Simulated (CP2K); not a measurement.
ScF3 under changes of volume

One of the cells (16.150 Å³/atom); the others are scaled copies at fixed shape and fractional positions:

```xyz
4
Lattice="4.0125 0.0000 0.0000 0.0000 4.0125 0.0000 0.0000 0.0000 4.0125" Properties=species:S:1:pos:R:3 pbc="T T T"
Sc    0.0000    0.0000    0.0000
F     0.0000    0.0000    2.0062
F     0.0000    2.0062    0.0000
F     2.0062    0.0000    0.0000
```

* Program: CP2K 2026.2
* Functional: PBEsol
* Potentials or basis: POTENTIAL_UZH Sc GTH-PBE-q11, F GTH-PBE-q7; TZVP-MOLOPT-PBE-GTH basis
* Density cutoff: 10204 eV
* k mesh: 7 × 7 × 7
* Occupations: fermi-dirac, width 0.1 eV
* Spin: no spin polarisation

```csv
volume (Å³/atom),energy over the lowest point (meV/atom),pressure (GPa),gap on the mesh (eV)
15.181,?,?,?
15.504,12.02,5.3,6.41
15.827,3.77,2.9,6.31
16.150,0.00,0.8,6.21
16.473,0.26,-1.1,6.10
16.796,4.14,-2.8,6.00
17.119,11.25,-4.3,5.90
```

Q: What does the run at 15.181 Å³/atom give?

A: Energy over the lowest point 25.28 meV/atom; pressure 7.9 GPa; gap on the mesh 6.52 eV.

Worked out: A Birch-Murnaghan fit of order 3 (a polynomial in V^(-2/3)) to the other rows has its minimum at 16.29 Å³/atom with B0 = V·E''(V) = 96 GPa and B' = 4.5. It gives 25.28 meV/atom at 15.181 Å³/atom, against the run's 25.28, and -dE/dV = 7.9 GPa, against 7.9. A straight line through the other rows of the gap, of slope -5.18 eV per unit of ln V, extrapolates to 6.52 eV, against the run's 6.52.

Energies are extrapolated to zero smearing.

Caveats: the potentials were made for another functional, which shifts forces and pressure; an odd mesh through Γ misses points on the zone boundary, where band edges often lie; the basis of atomic orbitals isn't converged, which shifts pressures, moduli and gaps.

Run times: 7 timed runs behind this (PBEsol single point; inputs of 4 atoms) needed 25 to 41 s of wall time each (median 35 s), on 2 threads of Arm Neoverse V1. Launch command: `OMP_NUM_THREADS=2 cp2k.psmp -i scf3_eos.inp -o scf3_eos.out`. The hosts were shared with other jobs, which can slow a run.
